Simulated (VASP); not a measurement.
**BiSe: single point with PBE**

Crystal: BiSe.

```
Bi Se
1.0
     0.00000    3.08006    3.08006
     3.08006    0.00000    3.08006
     3.08006    3.08006    0.00000
Bi Se
1 1
Direct
  0.00000 0.00000 0.00000
  0.50000 0.50000 0.50000
```

Measurements of this composition are mostly on another form, of space group No. 164.

* Program: VASP 6.6.1
* Task: single point
* Functional: PBE
* Potentials or basis: VASP PAW PBE potentials, release 64 (Bi_d, Se)
* Cutoff: 520 eV
* k mesh: 14 × 14 × 14
* Occupations: gaussian, width 0.15 eV
* Spin: no spin polarisation

```yaml
Pressure: 0.1 GPa
Band_gap_on_the_k_mesh: none (metal or under the smearing width)
```

Levels at points of the mesh, in eV from the Fermi level:
```tsv
k point	band 7	band 8	band 9	band 10	band 11	band 12	band 13	band 14
(0.00, 0.00, 0.00)	-9.10	-3.01	-3.01	-3.01	2.43	2.43	2.43	5.27
(0.50, 0.00, 0.00)	-11.49	-2.52	-2.52	-1.77	-1.36	-0.35	-0.35	7.30
(0.50, 0.50, 0.00)	-10.47	-6.11	-4.41	-4.41	2.55	3.49	3.49	4.27
```

Wall time 44 s on 1 thread of AMD EPYC 9R45 (Zen 5), on a shared host, peak memory 0.22 GiB.

Caveat: spin-orbit coupling is left out, which moves the levels of the heavy elements.
